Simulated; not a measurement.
# ZrS: energy along a strain

ZrS, Fm-3m, a = 5.250 Å (as given, not relaxed at this level: -6.5 GPa). The structure is a COD entry; whether it is the stable form wasn't checked. The program: PBEsol, PAW, 420 eV, Γ-centred 16×16×16 mesh on 2 atoms, Gaussian smearing 0.15 eV; no spin polarisation. Cell vectors (Å): 0.000 2.625 2.625; 2.625 0.000 2.625; 2.625 2.625 0.000. The cell is strained by x per cent times the pattern (0 1 0 0 0 0) in the order xx yy zz yz xz xy (engineering shears), with fractional coordinates held. y is the free energy over the start, V0 = 18.088 Å³/atom. Points with a strain past 8.5 % were computed too (3) and aren't used here.

| x (%) | y (meV/atom) |
| --- | --- |
| -7.50 | 72.25 |
| -5.00 | 13.85 |
| -2.50 | -7.15 |
| 0.00 | 0.00 |
| 2.50 | 26.72 |
| 5.00 | 66.58 |
| 7.50 | ? |

Task: Fit y = c1 x + c2 x² + c3 x³ to the other rows, get the stiffness along the pattern, and predict the missing energy.

Result: Least squares on the rows shown. y = 7.4397 x + 1.6108 x² − 0.088474 x³. The clamped-ion stiffness p·C·p = 2 × 16.11 eV × 160.2 / 18.088 Å³ = 285 GPa, which is C22 in these axes (C11 of the cubic crystal) (second derivative at the start, which stands under stress). At x = 7.50 the fit asked for gives 109.08 meV/atom. The run gave 114.92 meV/atom, so the fit is 5.84 meV/atom too low, 4.8 % of the span of the series, against an rms of 0.30 meV/atom on the fitted rows. The row lies outside the fitted range. With a term in x⁴ added, a fit to the same known rows predicts 114.23 meV/atom, so most of the miss is curvature that the known rows already hold.

The lowest energy in the series lies at -2.50 %, not at the start, because the given cell is stretched relative to its PBEsol equilibrium. That row isn't the relaxed lattice constant, since the other two axes were held fixed. The strain acts head-on along the Zr–S contacts, where S 3p–Zr 4d σ overlap and short-range repulsion give a large axial stiffness. Repulsion steepens on compression while the bonding weakens on extension, hence the negative cubic term; the stiffness at the relaxed volume is therefore probably higher than at the start.

The underestimate at 7.50 % points to a positive quartic term rather than a sudden electronic or structural change. The cubic fit partly absorbs that term into c2, so 285 GPa is probably slightly too high as the curvature at the start. Holding the fractional coordinates costs nothing here, because every atom in rock salt remains an inversion centre under this strain. A single axial strain doesn't establish mechanical stability, which also depends on C12 and C44.

Timing: 10 of the runs behind this (PBEsol single point; inputs of 2 atoms) took 6 to 33 s of wall time each (median 28 s), on one thread of Arm Neoverse V1 or Intel Xeon at 2.5 GHz (Skylake/Cascade Lake). Launch command: `dft run input.yaml --threads 1 --pin off --max-ram 2560MiB --backend cpu --events-out ev --progress --plain --runs-dir out`. The hosts were shared, and the program was a development build.
